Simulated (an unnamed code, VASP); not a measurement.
MgSi in VASP and in the unnamed code

```
Si Mg
1.0
     2.90839    0.00000    0.00000
     0.00000    2.90839    0.00000
     0.00000    0.00000    4.10343
Si Mg
1 1
Direct
  0.50000 0.50000 0.50000
  0.00000 0.00000 0.00000
```

The cell comes from a database or a generator and needn't be the stable form of this composition.

Alike in both runs: task single point; functional HSE(alpha, omega); k mesh 5 × 5 × 4; occupations fermi-dirac, width 0.05 eV; no spin polarisation.

|  | VASP | unnamed code |
| --- | --- | --- |
| version | VASP 6.6.1 | unnamed code |
| potentials or method | VASP PAW PBE potentials, release 64 (Si, Mg) | unnamed-code PAW |
| plane-wave cutoff (eV) | 520 | 420 |
| valence electrons in the cell | 6 | 14 |

VASP gave:

* gap on the k mesh at the Fermi level (eV): none
* pressure (GPa): -0.1
* largest component of the traceless stress (GPa): 3.13

**Question.** What did the unnamed code give for the same quantities?

**Answer.** gap on the k mesh at the Fermi level (eV): none; pressure (GPa): 0.1; largest component of the traceless stress (GPa): 3.16.

A gap of «none» marks a metal or a gap that the smearing closes. The functional is the same, so the differences come from potentials, cutoffs and numerics. The two sets of potentials don't hold the same shells in valence.

Caveats: the k mesh is coarse (spacing up to 0.43 Å⁻¹), so the values aren't converged, least of all with exact exchange; the PAW data sets were made with another functional, which shifts forces and pressure a little (VASP); the PAW data sets come from PBE, with cores solved anew for the run's functional, which leaves a small shift of forces and pressure (unnamed code); the thresholds are loose for stress (unnamed code).

Time and hardware:

- unnamed code: 8.5 s of wall time on 1 NVIDIA H100 GPU, with 2 threads of an AMD EPYC 7R13 (Zen 3).

Each time is that of a single run on a host shared with other jobs, which can slow it. A time includes anything else that the run computed. The unnamed code was a development build. These times show the scale of the cost.
